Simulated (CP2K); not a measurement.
Runs of CP2K 2026.2 on TaN. The structure is cubic, space group Fm-3m (No. 225). Conventional cell: a = 4.423 Å, b = 4.423 Å, c = 4.423 Å, α = 90.00°, β = 90.00°, γ = 90.00°. Ta (site symmetry m-3m) is surrounded by 6 N at 2.21 Å. Around N (site symmetry m-3m) lie 6 Ta at 2.21 Å. The cell comes from a database or a generator and needn't be the stable form of this composition.

```tsv
task	level	potentials or basis	smearing	EPS_DEFAULT	NGRIDS	CUTOFF of the grids	points a segment of the path (NPOINTS)	bands added on the path	gap on the mesh (eV)	pressure (GPa)
single point	PBEsol	POTENTIAL_UZH Ta GTH-PBE-q13, N GTH-PBE-q5; TZVP-MOLOPT-PBE-GTH basis	fermi-dirac 0.05 eV	1.0E-10	4	450 Ry	-	-	none	-13.2
band structure	r2SCAN	POTENTIAL_UZH Ta GTH-SCAN-q13, N GTH-SCAN-q5; TZVP-MOLOPT-SCAN-GTH basis	fermi-dirac 0.1 eV	1.0E-9	5	675 Ry	8	2	none	-11.8
band structure	LDA	GTH_POTENTIALS Ta GTH-PADE-q13, N GTH-PADE-q5; TZVP-MOLOPT-PBE-GTH basis	fermi-dirac 0.05 eV	1.0E-10	4	450 Ry	10	6	none	-119.4
band structure	PBEsol	POTENTIAL_UZH Ta GTH-PBE-q13, N GTH-PBE-q5; TZVP-MOLOPT-PBE-GTH basis	fermi-dirac 0.1 eV	1.0E-10	5	450 Ry	6	6	none	(a)
```

Alike in all rows: no spin polarisation; cell as given; k mesh 10 × 10 × 10.

Question: Estimate the missing entries.

Answer: (a) -13.1.

Caveats: the basis of atomic orbitals isn't converged, which shifts pressures, moduli and gaps; spin-orbit coupling is left out, which moves the levels of the heavy elements (some runs); the potentials were made for another functional, which shifts forces and pressure (some runs); the pressure on the cell as given is tens of GPa (some runs).

A k mesh can miss the band edges, and the runs leave out spin-orbit coupling on Ta.

A gap of «none» marks a metal or a gap under the smearing width.

Wall-clock times with 2 atoms in the input: LDA band structure, 97 s; PBEsol band structure, 1.7 min; PBEsol single point, 2 min; r2SCAN band structure, 3.1 min. They ran on one thread of Arm Neoverse V2. Launch command of the longest: `OMP_NUM_THREADS=1 cp2k.psmp -i tan_bands.inp -o tan_bands.out`. This isn't a like-for-like benchmark. The hosts were shared with other jobs.
